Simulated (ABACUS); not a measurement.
# ZrS3 (P2_1/m) in ABACUS: further runs

One crystal, ZrS3, is run at these levels: PBEsol; tasks: single point, relaxation of cell and atoms.

Program: ABACUS 3.10.1. These are calculated values, not measurements. Logs are shortened: lines on timing, memory, paths and dates and some standing lists are left out, and cuts for length are marked.

**1. Starting point**

It takes space group P2_1/m (No. 11, monoclinic). Conventional cell: a = 5.178 Å, b = 3.652 Å, c = 9.198 Å, α = 90.00°, β = 97.42°, γ = 90.00°. Zr (site symmetry m) has 8 S at 2.61 to 2.74 Å as nearest neighbours. S (site symmetry m) has 1 S at 2.06 Å as nearest neighbours. Around S (site symmetry m) lie 4 Zr at 2.61 to 2.74 Å. Around S (site symmetry m) lie 1 S at 2.06 Å.

The cell comes from a database or a generator and needn't be the stable form of this composition.

**2. Single point, PBEsol**

INPUT reads:

```
INPUT_PARAMETERS
suffix              ZrS3
calculation         scf
basis_type          pw
pseudo_dir          ./
symmetry            1
dft_functional      pbesol
ecutwfc             66
pseudo_rcut         7
nspin               1
nbands              42
ks_solver           dav
smearing_method     fd
smearing_sigma      0.00367493
scf_thr             1e-08
scf_nmax            100
mixing_type         broyden
mixing_beta         0.7
cal_force           1
cal_stress          1
out_chg             1
kpar                4
```

STRU reads:

```
ATOMIC_SPECIES
Zr 91.2240 Zr_ONCV_PBE-1.2.upf
S 32.0600 S_ONCV_PBE-1.2.upf

LATTICE_CONSTANT
1.8897261246

LATTICE_VECTORS
5.1784842734 0.0000000000 0.0000000000
0.0000000000 3.6516246600 0.0000000000
-1.1882176588 0.0000000000 9.1208161970

ATOMIC_POSITIONS
Cartesian

Zr
0.0
2
3.2901139619 0.9129061650 3.1759892330 1 1 1
0.7001526527 2.7387184950 5.9448269640 1 1 1

S
0.0
6
2.2587977436 2.7387184950 1.6069727092 1 1 1
1.7314688710 0.9129061650 7.5138434878 1 1 1
3.2898721697 2.7387184950 5.0419301886 1 1 1
0.7003944449 0.9129061650 4.0788860084 1 1 1
-0.3280835997 0.9129061650 7.5164136426 1 1 1
4.3183502143 2.7387184950 1.6044025544 1 1 1
```

KPT reads:

```
K_POINTS
0
Gamma
4 6 2 0 0 0
```

Potentials or basis: SG15 ONCV 1.2 PBE, plane waves.

Started as:

```console
$ OMP_NUM_THREADS=1 mpirun -np 4 abacus > log
```

running log:

```text
ABACUS v3.10.1

               Atomic-orbital Based Ab-initio Computation at UStc

 ------------------------------------------------------------------------------------

 READING GENERAL INFORMATION
                           global_out_dir = OUT.ZrS3/
                           global_in_card = INPUT
                               pseudo_dir = ./
                              orbital_dir =
                                    DSIZE = 4
                                    GSIZE = 1

 READING UNITCELL INFORMATION
                                    ntype = 2
                  lattice constant (Bohr) = 1.88973
              lattice constant (Angstrom) = 1

 READING ATOM TYPE 1
                               atom label = Zr
                      L=0, number of zeta = 1
                      L=1, number of zeta = 1
                      L=2, number of zeta = 1
             number of atom for this type = 2

 READING ATOM TYPE 2
                               atom label = S
                      L=0, number of zeta = 1
                      L=1, number of zeta = 1
                      L=2, number of zeta = 1
             number of atom for this type = 6

                        TOTAL ATOM NUMBER = 8
CARTESIAN COORDINATES ( UNIT =       1.889726124600 Bohr ).
    atom                   x                   y                   z     mag                  vx                  vy                  vz
tauc_Zr1            3.2901139619        0.9129061650        3.1759892330  0.0000        0.0000000000        0.0000000000        0.0000000000
tauc_Zr2            0.7001526527        2.7387184950        5.9448269640  0.0000        0.0000000000        0.0000000000        0.0000000000
tauc_S1            2.2587977436        2.7387184950        1.6069727092  0.0000        0.0000000000        0.0000000000        0.0000000000
tauc_S2            1.7314688710        0.9129061650        7.5138434878  0.0000        0.0000000000        0.0000000000        0.0000000000
tauc_S3            3.2898721697        2.7387184950        5.0419301886  0.0000        0.0000000000        0.0000000000        0.0000000000
tauc_S4            0.7003944449        0.9129061650        4.0788860084  0.0000        0.0000000000        0.0000000000        0.0000000000
tauc_S5           -0.3280835997        0.9129061650        7.5164136426  0.0000        0.0000000000        0.0000000000        0.0000000000
tauc_S6            4.3183502143        2.7387184950        1.6044025544  0.0000        0.0000000000        0.0000000000        0.0000000000

                          Volume (Bohr^3) = 1163.91
                             Volume (A^3) = 172.473

 Lattice vectors: (Cartesian coordinate: in unit of a_0)
             +5.17848                  +0                  +0
                   +0            +3.65162                  +0
             -1.18822                  +0            +9.12082
 Reciprocal vectors: (Cartesian coordinate: in unit of 2 pi/a_0)
            +0.193107                  -0           +0.025157
                   -0           +0.273851                  -0
                   +0                  -0           +0.109639
 The esolver type has been set to : ksdft_pw

                PAO radial cut off (Bohr) = 7

 Read in pseudopotential file is Zr_ONCV_PBE-1.2.upf
[... 199 lines left out ...]
 projector 6 L=2
 S non-local projectors:
 projector 1 L=0
 projector 2 L=0
 projector 3 L=1
 projector 4 L=1
      TOTAL NUMBER OF NONLOCAL PROJECTORS = 84

 Init Non-Local PseudoPotential table :
 Init Non-Local-Pseudopotential done.

                                     npwx = 10534

 -------------------------------------------
[... 5 lines left out ...]

 Notice: Threshold on eigenvalues was too large.
 hsover_error=0.6 > DRHO=0.49071
 Origin diag ethr = 0.01
 New diag ethr = 0.000817851

 Density error is 0.483229855894
                          Error Threshold = 0.000817850550869
----------------------------------------------------------
     Energy           Rydberg                 eV
----------------------------------------------------------
 E_KohnSham     -312.5073301174      -4251.8803563634
 E_Harris       -317.0035768062      -4313.0549309453
 E_Fermi        0.5561390733         7.5666602771
----------------------------------------------------------
[... 87 lines left out ...]
 Density error is 1.06134730288e-09
                          Error Threshold = 2.86160291672e-11
----------------------------------------------------------
     Energy           Rydberg                 eV
----------------------------------------------------------
 E_KohnSham     -312.6734975525      -4254.1411803027
 E_KS(sigma->0) -312.6734974311      -4254.1411786510
 E_Harris       -312.6732368268      -4254.1376329482
 E_band         -23.7697195804       -323.4036261550
 E_one_elec     -126.1532167172      -1716.4025683829
 E_Hartree      83.9602684774        1142.3380569030
 E_xc           -50.1668176231       -682.5545702016
 E_Ewald        -220.3137314468      -2997.5220953179
 E_entropy(-TS) -0.0000002428        -0.0000033033
 E_descf        0.0000000000         0.0000000000
 E_exx          0.0000000000         0.0000000000
 E_Fermi        0.5537481816         7.5341305268
----------------------------------------------------------

 charge density convergence is achieved
 final etot is -4254.1411803 eV
 EFERMI = 7.5341305268 eV

 STATE ENERGY(eV) AND OCCUPATIONS    NSPIN == 1
 1/6 kpoint (Cartesian) = 0.0000 0.0000 0.0000 (10521 pws)
       1       -41.5422      0.0416667
       2       -41.5391      0.0416667
       3       -19.6834      0.0416667
       4       -19.6409      0.0416667
       5       -19.5265      0.0416667
       6       -19.5156      0.0416667
[... 254 lines left out ...]
      41        11.6830    7.65438e-38
      42        11.7981    7.66707e-39

------------------------------------------------------------------------------------------
 TOTAL-FORCE (eV/Angstrom)
------------------------------------------------------------------------------------------
                       Zr1         0.0030611349         0.0000000000         0.0573955713
                       Zr2        -0.0030611349         0.0000000000        -0.0573955713
                        S1        -0.4460546644         0.0000000000         0.1289742938
                        S2         0.4460546644         0.0000000000        -0.1289742938
                        S3         0.0001968624         0.0000000000         0.0373242163
                        S4        -0.0001968624         0.0000000000        -0.0373242163
                        S5        -0.4447526901         0.0000000000        -0.1407666910
                        S6         0.4447526901         0.0000000000         0.1407666910
------------------------------------------------------------------------------------------

----------------------------------------------------------------
 TOTAL-STRESS (KBAR)
----------------------------------------------------------------
        -6.8146328924         0.0000000000         0.2585076863
         0.0000000000       -25.1803572601         0.0000000000
         0.2585076863         0.0000000000       -18.4292718278
----------------------------------------------------------------
 TOTAL-PRESSURE: -16.808087 KBAR

 --------------------------------------------
 !FINAL_ETOT_IS -4254.1411803026612688 eV
 --------------------------------------------
```

stdout:

```text
ABACUS v3.10.1

               Atomic-orbital Based Ab-initio Computation at UStc

 dft_functional readin is: pbesol
 dft_functional in pseudopot file is: PBE
 Please make sure this is what you need
[... 39 lines left out ...]
 DA9     -4.25414118e+03  -1.47269760e-07   1.0613e-09   5.41
----------------------------------------------------------------
 TOTAL-STRESS (KBAR)
----------------------------------------------------------------
        -6.8146328924         0.0000000000         0.2585076863
         0.0000000000       -25.1803572601         0.0000000000
         0.2585076863         0.0000000000       -18.4292718278
----------------------------------------------------------------
 TOTAL-PRESSURE: -16.808087 KBAR
```

It took 49 s on 4 MPI ranks of Intel Xeon 6975P-C (Granite Rapids), shared host; peak memory 0.96 GiB.

Results:

```yaml
Free_energy: -4254.1412 eV
Pressure: -1.7 GPa
Largest_force: 0.466 eV/Å
Band_gap_on_the_k_mesh: 1.04 eV, indirect (least direct gap 1.09 eV)
```

Forces in eV/Å, atoms in the order of the input:
```
Zr   0.003  0.000  0.057
Zr  -0.003  0.000 -0.057
S   -0.446  0.000  0.129
S    0.446  0.000 -0.129
S    0.000  0.000  0.037
S    0.000  0.000 -0.037
S   -0.445  0.000 -0.141
S    0.445  0.000  0.141
```

Stress tensor (GPa, compression positive):
```
-0.68  0.00  0.03
 0.00 -2.52  0.00
 0.03  0.00 -1.84
```

Caveat: the potentials were made for another functional, which shifts forces and pressure; this functional lacks dispersion, which binds the layers, so the pressure and a relaxed spacing across them are unreliable. As with any semilocal functional, this PBEsol gap is likely too small.

(Part 1 of 2 ends here.)
